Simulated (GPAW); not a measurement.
Runs of GPAW 26.7.0 on Te2Pd (Merenskyite). The structure is trigonal, space group P-3m1 (No. 164). Conventional cell: a = 4.037 Å, b = 4.037 Å, c = 5.126 Å, α = 90.00°, β = 90.00°, γ = 120.00°. Te (site symmetry 3m) is surrounded by 3 Pd at 2.66 Å. Pd (site symmetry -3m) has 6 Te at 2.66 Å as nearest neighbours. 

| task | level | potentials or basis | spin | band path | band points | spin axis theta (degrees) | spin axis phi (degrees) | soc after scf | pressure (GPa) | largest force (eV/Å) |
| --- | --- | --- | --- | --- | --- | --- | --- | --- | --- | --- |
| band structure | RPBE | the program's PAW data sets (release 1.2.1) made for this functional, pw | SOC, no magnetisation | GMKGALHA,LM,KH | 60 | 54.7 | 45 | second variation | 8.4 | (a) |
| band structure | PBE | GPAW PAW data sets (gpaw-data 1.2.1), pw | SOC, no magnetisation | GMKGALHA,LM,KH | 80 | 90 | 45 | second variation | 6.2 | 0.91 |
| band structure | optB88-vdW | GPAW PAW data sets (gpaw-data 1.2.1), pw | SOC, no magnetisation | GMKGALHA,LM,KH | 100 | 90 | 45 | second variation | - | 1.23 |
| band structure | BP86 | PAW data sets generated in the run's folder for this functional, pw | SOC, no magnetisation | GMKGALHA,LM,KH | 100 | 54.7 | 45 | second variation | (b) | 0.94 |

Alike in all rows: cell as given; k mesh 6 × 6 × 4; cutoff (eV) 600; smearing fermi-dirac 0.05 eV.

Task: Estimate the missing entries.

Result: (a) 1.01; (b) 7.0.

Caveats: spin-orbit coupling was added after a scalar SCF, so levels and gaps hold it while energy, forces, pressure and moments don't; the cell's inner coordinates are idealised or old, which leaves forces on the atoms; the PAW data sets were made with another functional, which shifts forces and pressure a little (some runs).

Wall-clock times with 3 atoms in the input: RPBE band structure, 1.9 min; PBE band structure, 2.3 min; BP86 band structure, 2.5 min; optB88-vdW band structure, 2.6 min. They ran on one thread of AMD EPYC 7R43 (Zen 3). This isn't a like-for-like benchmark. The hosts were shared with other jobs.
